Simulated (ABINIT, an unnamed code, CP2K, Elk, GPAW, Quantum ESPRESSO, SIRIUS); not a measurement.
## W: equilibrium volume by level of theory

```
W
1.0
     0.00000    2.03000    2.03000
     2.03000    0.00000    2.03000
     2.03000    2.03000    0.00000
W
1
Direct
  0.00000 0.00000 0.00000
```

This isn't the form of W at room conditions, which is bcc.

```csv
rung,level,program and potentials,cutoff (eV),k mesh,smearing,task,core time,chip,equilibrium volume (Å³/atom),notes
GGA,PBEsol,"unnamed code, all-electron LAPW, scalar-relativistic",-,11 × 11 × 11,fermi-dirac 0.05,equation of state,46 s,Arm Neoverse V2,16.00,-
GGA,PBEsol,"ABINIT, PseudoDojo NC SR PBEsol v0.4.1 standard",1007,8 × 8 × 8,fermi-dirac 0.05,relaxation of cell and atoms,-,AMD EPYC 7R43 Zen 3,16.02,-
GGA,PBEsol,"GPAW, PAW data sets generated for this functional",600,11 × 11 × 11,fermi-dirac 0.05,equation of state,-,Arm Neoverse V2,15.98,-
GGA,PBEsol,"Quantum ESPRESSO, GBRV 1.5 PBEsol",762,11 × 11 × 11,fermi-dirac 0.05,equation of state,-,Arm Neoverse V2,16.01,-
LDA,LDA,"ABINIT, PseudoDojo NC SR LDA v0.4.1 standard",952,8 × 8 × 8,fermi-dirac 0.05,relaxation of cell and atoms,-,AMD EPYC 7571,15.65,-
GGA,PBEsol,"Elk, all-electron APW+lo, large basis",-,11 × 11 × 11,fermi-dirac 0.05,equation of state,-,AMD EPYC 9R45 Zen 5,16.00,-
GGA,PBEsol,"SIRIUS, PseudoDojo 0.4.1 PBEsol standard (scalar relativistic)",1030,11 × 11 × 11,fermi-dirac 0.05,equation of state,-,Arm Neoverse V1,16.01,-
GGA,PBEsol,"SIRIUS, all-electron FP-LAPW, apw+lo standard",-,11 × 11 × 11,fermi-dirac 0.05,equation of state,-,Arm Neoverse V1,16.00,-
meta-GGA,r2SCAN,"CP2K, POTENTIAL_UZH W GTH-SCAN-q14; TZVP-MOLOPT-SCAN-GTH basis",-,11 × 11 × 11,fermi-dirac 0.1,equation of state,-,Arm Neoverse V2,15.93,atomic basis
```

Times are single runs on shared hosts, so they are rough; meshes, cutoffs and the tasks' sizes weigh on the time. All rows: no spin polarisation. Smearing widths are in eV. For a metal such meshes aren't converged. Meshes differ between rows, which moves values too. Meshes are those of the run's cell of 1 atom unless a note names another. Relaxations start from the cell shown or near it and stop with a little pressure left. Runs on faulty files, with rough fits or with known faults for this quantity aren't shown. PBE isn't shown for this crystal. No row holds spin-orbit coupling.

By rung: LDA 15.65; GGA 15.98 to 16.02; meta-GGA in atomic bases 15.93 (Å³/atom).

For fcc tungsten the choice of functional matters more than the choice of program. The three all-electron PBEsol results coincide at 16.00 Å³/atom, and the pseudopotential and PAW values lie close on either side, so the treatment of the core adds little to the volume. Within ABINIT, going from PBEsol to LDA shrinks the volume from 16.02 to 15.65 Å³/atom. This is the usual LDA overbinding: gradient corrections favour a more inhomogeneous density and so weaken the cohesion between atoms. The shift is modest in relative terms, probably because the roughly half-filled 5d band occupies mainly bonding states and makes the lattice stiff. The r2SCAN value falls slightly below the PBEsol group, but with a single result in a different kind of basis, that small offset can't be assigned to the functional.

A well-defined equilibrium volume doesn't make this phase metastable, since fcc tungsten is known to be unstable against shear, a distortion that a purely volumetric equation of state doesn't probe.

The version of Quantum ESPRESSO was 7.5.
